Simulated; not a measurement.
A plane-wave DFT run (scalar-relativistic PAW potentials unless the input names others): input and command.

```yaml
crystal:
  lattice:
    - [3.2437645039, 0.0, 0.0]
    - [-1.6218822519, 2.8091824643, 0.0]
    - [0.0, 0.0, 11.9713414737]
  atoms:
    - { symbol: mo, position: [0.6666666667, 0.3333333333, 0.2500390445] }
    - { symbol: Mo, position: [0.3333333333, 0.6666666667, 0.7499609555] }
    - { symbol: S, position: [0.3333333333, 0.6666666667, 0.3782874063] }
    - { symbol: S, position: [0.6666666667, 0.3333333333, 0.8782100042] }
    - { symbol: S, position: [0.3333333333, 0.6666666667, 0.1217899958] }
    - { symbol: S, position: [0.6666666667, 0.3333333333, 0.6217125937] }
basis:
  ecutwfc: 420
kpoints:
  mp_grid: { grid: [12, 12, 4] }
hamiltonian:
  xc: pbe
  dispersion: d3bj
scf:
  occupations: { method: gaussian, width: 0.02 }
  max_iter: 50
output:
  forces: true
  eigenvalues: true
  stress: true
```

```bash
dft run input.yaml --threads 1 --pin off --max-ram 2560MiB --backend cpu --events-out ev --progress --plain --runs-dir out
```

Problem. What will the program do with this input?

Solution. The program refuses it, because of an unknown element (crystal.atoms[0].symbol: "Mo" → "mo"). With the sound run's settings it is accepted.

Abridged log:
```
Error: YAML parse error: error: line 7 column 17: `mo` is not an element symbol (H … Og, case-exact)
 --> <input>:7:17
  |
5 |     - [0.0, 0.0, 11.9713414737]
6 |   atoms:
7 |     - { symbol: mo, position: [0.6666666667, 0.3333333333, 0.2500390445] }
  |                 ^ `mo` is not an element symbol (H … Og, case-exact)
8 |     - { symbol: Mo, position: [0.3333333333, 0.6666666667, 0.7499609555] }
9 |     - { symbol: S, position: [0.3333333333, 0.6666666667, 0.3782874063] }
  |
```